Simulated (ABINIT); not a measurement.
# LaN (P4/nmm) in ABINIT: notebook, part 2 of 2

ABINIT 10.8.3 (patched build). The steps go on from the part before.

## (5) Band structure, TB-mBJ

File run.abi:

```
# Datasets: ground state, then fixed potential
ndtset 2

# Pseudopotentials
pp_dirpath "./"
pseudos "La.LDA_PW-JTH.xml, N.LDA_PW-JTH.xml"

# Structure
acell 3*1.0
rprim
     8.4253155808     0.0000000000     0.0000000000
     0.0000000000     8.4253155808     0.0000000000
     0.0000000000     0.0000000000     7.0980173042
ntypat 2
znucl 57 7
natom 4
typat 1 1 2 2
xred
     0.0000000000     0.5000000000     0.7385100000
     0.5000000000     0.0000000000     0.2614900000
     0.0000000000     0.0000000000     0.0000000000
     0.5000000000     0.5000000000     0.0000000000

# Plane-wave basis
ecut 31.0
pawecutdg 53.0

# Exchange and correlation
ixc -208012
usekden 1
pawxcdev 0

# Bands and occupations
occopt 3
tsmear 0.05 eV

# SCF cycle
nstep 100
diemix 0.3
optforces 0
optstress 0

# Output
iomode 3
prtwf 0
prteig 0
prtebands 0
enunit 1
prtden1 1
prtkden1 1

# Dataset 1
kptopt1 1
ngkpt1 3 3 4
nshiftk1 1
shiftk1 0.0 0.0 0.0
nband1 23
tolvrs1 1.0e-7

# Dataset 2: bands along G-X-M-G-Z-R-A-Z
iscf2 -2
getden2 1
getkden2 1
nband2 29
nbdbuf2 4
tolwfr2 1.0e-11
kptopt2 -7
ndivsm2 5
prteig2 1
kptbounds2
     0.0000000000     0.0000000000     0.0000000000
     0.0000000000     0.5000000000     0.0000000000
     0.5000000000     0.5000000000     0.0000000000
     0.0000000000     0.0000000000     0.0000000000
     0.0000000000     0.0000000000     0.5000000000
     0.0000000000     0.5000000000     0.5000000000
     0.5000000000     0.5000000000     0.5000000000
     0.0000000000     0.0000000000     0.5000000000
```

Potentials or basis: JTH PAW LDA v2.0.

Launch:

```bash
$ abinit run.abi > log 2>&1
```

run.abo:

```text
.Version 10.8.3 of ABINIT
 DATASET    1 : space group P4/n m m (#129); Bravais tP (primitive tetrag.)
================================================================================
 Values of the parameters that define the memory need for DATASET  1.
     intxc =       0    ionmov =       0      iscf =       7    lmnmax =      32
     lnmax =       8     mgfft =      45  mpssoang =       4    mqgrid =    3001
     natom =       4  nloc_mem =       2    nspden =       1   nspinor =       1
    nsppol =       1      nsym =      16    n1xccc =       1    ntypat =       2
    occopt =       3   xclevel =       2
       mpw =        4168          nfft =       72900          nkpt =           9
 PAW method is used; the additional fine FFT grid is defined by:
   mgfftf=        60    nfftf =    172800
================================================================================
================================================================================

 DATASET    2 : space group P4/n m m (#129); Bravais tP (primitive tetrag.)
================================================================================
 Values of the parameters that define the memory need for DATASET  2.
     intxc =       0    ionmov =       0      iscf =      -2    lmnmax =      32
     lnmax =       8     mgfft =      45  mpssoang =       4    mqgrid =    3001
     natom =       4  nloc_mem =       2    nspden =       1   nspinor =       1
    nsppol =       1      nsym =      16    n1xccc =       1    ntypat =       2
    occopt =       3   xclevel =       2
       mpw =        4180          nfft =       72900          nkpt =          41
 PAW method is used; the additional fine FFT grid is defined by:
   mgfftf=        60    nfftf =    172800
================================================================================
================================================================================

--------------------------------------------------------------------------------
------------- Echo of variables that govern the present computation ------------
--------------------------------------------------------------------------------
[... 794 lines left out ...]
 kpt#   2, nband= 29, wtk=  1.00000, kpt=  0.0000  0.1000  0.0000 (reduced coord)
 -26.27698  -25.90527  -10.74360  -10.66427  -10.53617   -9.56281   -9.49036   -9.47883
  -7.87683   -6.85959    2.41199    3.65887    3.66817    3.70901    4.50470    4.55017
   7.31473    7.75467    7.80039    8.13855    8.23046    8.34422    8.38473    8.41339
   8.49850    8.73134    8.87196    8.87746    8.88450
 kpt#   3, nband= 29, wtk=  1.00000, kpt=  0.0000  0.2000  0.0000 (reduced coord)
 -26.24621  -25.92956  -10.88165  -10.79741  -10.46177   -9.77596   -9.56245   -9.54516
  -7.44245   -6.51936    2.60830    3.42392    3.55369    3.73301    4.33836    4.49680
   7.50422    7.80819    7.90159    8.02187    8.16937    8.31285    8.34502    8.43976
   8.59372    8.75984    8.84718    8.85323    8.89025
 kpt#   4, nband= 29, wtk=  1.00000, kpt=  0.0000  0.3000  0.0000 (reduced coord)
 -26.19912  -25.96864  -11.08062  -10.92212  -10.34446   -9.90638   -9.69116   -9.63051
[... 174 lines left out ...]
 -26.02376  -26.02283  -11.50907  -10.62182  -10.39445   -9.95649   -9.80349   -9.74929
  -7.28179   -6.34194    1.99036    2.22092    3.11924    3.47277    3.57609    4.02506
   7.97405    8.28386    8.31392    8.44971    8.48456    8.61760    8.66695    8.75810
   8.77100    8.77798    8.79019    8.93801    9.03706
 kpt#  40, nband= 29, wtk=  1.00000, kpt=  0.0714  0.0714  0.5000 (reduced coord)
 -26.02876  -26.02766  -11.40947  -10.47989  -10.09413   -9.92781   -9.87532   -9.87333
  -7.70824   -6.38757    2.17993    2.18063    3.03260    3.17125    3.64783    3.77811
   7.86290    8.16159    8.32085    8.46313    8.50742    8.64170    8.65563    8.76135
   8.76377    8.76544    8.76917    8.94440    9.24405
 kpt#  41, nband= 29, wtk=  1.00000, kpt=  0.0000  0.0000  0.5000 (reduced coord)
 -26.03056  -26.02938  -11.36205  -10.39277   -9.95918   -9.95918   -9.91754   -9.91754
  -7.88727   -6.39457    2.17593    2.32231    3.00185    3.00185    3.67991    3.67991
   7.81314    8.10558    8.32442    8.46961    8.51522    8.64993    8.64993    8.75905
   8.75905    8.76263    8.76263    8.94635    9.31040

== END DATASET(S) ==============================================================
================================================================================

 -outvars: echo values of variables after computation  --------
            acell      1.0000000000E+00  1.0000000000E+00  1.0000000000E+00 Bohr
           etotal1    -6.7624209440E+01
            fcart1     9.9999999999E+99  9.9999999999E+99  9.9999999999E+99
                       9.9999999999E+99  9.9999999999E+99  9.9999999999E+99
                       9.9999999999E+99  9.9999999999E+99  9.9999999999E+99
                       9.9999999999E+99  9.9999999999E+99  9.9999999999E+99
            rprim      8.4253155808E+00  0.0000000000E+00  0.0000000000E+00
                       0.0000000000E+00  8.4253155808E+00  0.0000000000E+00
                       0.0000000000E+00  0.0000000000E+00  7.0980173042E+00
           strten1     9.9999999999E+99  9.9999999999E+99  9.9999999999E+99
                       9.9999999999E+99  9.9999999999E+99  9.9999999999E+99
           xangst      0.0000000000E+00  2.2292424985E+00  2.7739240557E+00
                       2.2292424985E+00  0.0000000000E+00  9.8218494174E-01
                       0.0000000000E+00  0.0000000000E+00  0.0000000000E+00
                       2.2292424985E+00  2.2292424985E+00  0.0000000000E+00
             xred      0.0000000000E+00  5.0000000000E-01  7.3851000000E-01
                       5.0000000000E-01  0.0000000000E+00  2.6149000000E-01
                       0.0000000000E+00  0.0000000000E+00  0.0000000000E+00
                       5.0000000000E-01  5.0000000000E-01  0.0000000000E+00
 Calculation completed.
```

What came out:

```yaml
Band_gap_on_the_k_mesh: 2.51 eV, indirect (least direct gap 2.62 eV)
Band_gap_along_the_path: 2.35 eV, indirect (least direct gap 2.57 eV)
Valence_electrons_inside_the_program's_atomic_spheres: La 8.07; N 2.47
```

Levels at the corners of the path, in eV from the valence-band top:
| point | band 12 | band 13 | band 14 | band 15 | band 16 | band 17 | band 18 | band 19 | band 20 | band 21 |
| --- | --- | --- | --- | --- | --- | --- | --- | --- | --- | --- |
| Γ | -1.18 | -1.18 | -1.11 | -0.30 | -0.30 | 2.35 | 2.84 | 2.84 | 3.33 | 3.33 |
| X | -1.85 | -1.00 | -1.00 | -0.97 | -0.97 | 2.66 | 2.66 | 3.04 | 3.04 | 3.25 |
| M | -2.58 | -1.44 | -1.44 | -0.50 | -0.50 | 2.46 | 2.46 | 3.09 | 3.09 | 3.54 |
| Γ | -1.18 | -1.18 | -1.11 | -0.30 | -0.30 | 2.35 | 2.84 | 2.84 | 3.33 | 3.33 |
| Z | -2.55 | -1.87 | -1.87 | -1.20 | -1.20 | 2.94 | 3.23 | 3.45 | 3.59 | 3.64 |
| R | -2.13 | -1.71 | -1.71 | -1.27 | -1.27 | 3.36 | 3.36 | 3.56 | 3.56 | 3.77 |
| A | -1.55 | -1.29 | -1.29 | -0.93 | -0.93 | 3.21 | 3.21 | 3.24 | 3.24 | 3.61 |
| Z | -2.55 | -1.87 | -1.87 | -1.20 | -1.20 | 2.94 | 3.23 | 3.45 | 3.59 | 3.64 |

Caveat: the k mesh is coarse (spacing up to 0.47 Å⁻¹), so the values aren't converged; the constant c of TB-mBJ comes from the pseudo density here, which moves gaps by up to 0.3 eV between sets of potentials; the PAW data sets were made with another functional, which shifts forces and pressure a little; spin-orbit coupling is left out, which moves the levels of the heavy elements; the mesh misses the band edges, which the band path finds closer together.

## (6) Summary

| level | potentials or basis | k mesh | cutoff (eV) | fine-grid cutoff | mesh quality | gap on the mesh (eV) | pressure (GPa) | largest force (eV/Å) |
| --- | --- | --- | --- | --- | --- | --- | --- | --- |
| LDA | JTH PAW LDA v2.0 | 6 × 6 × 7 | 707 | 1306.15 eV | not flagged | 1.61 | -5.9 | 0.18 |
| PBEsol | JTH PAW PBE v2.0 | 6 × 6 × 7 | 707 | 1306.15 eV | not flagged | 1.61 | -3.4 | 0.08 |
| r2SCAN | JTH PAW PBE v2.0 | 5 × 5 × 6 | 844 | 1442.2 eV | not flagged | 1.94 | 2.1 | 0.08 |
| TB-mBJ | JTH PAW LDA v2.0 | 3 × 3 × 4 | 844 | 1442.2 eV | coarse | 2.51 | - | - |

Alike in all rows: task band structure; no spin polarisation; cell as given; smearing fermi-dirac 0.05 eV.

Caveats: some runs use coarse meshes; spin-orbit coupling is left out, which moves the levels of the heavy elements; the PAW data sets were made with another functional, which shifts forces and pressure a little (some runs); the constant c of TB-mBJ comes from the pseudo density here, which moves gaps by up to 0.3 eV between sets of potentials (some runs); the mesh misses the band edges, which the band path finds closer together (some runs).

Total energies depend on the potentials used, so only differences within one code and one set of settings carry meaning.
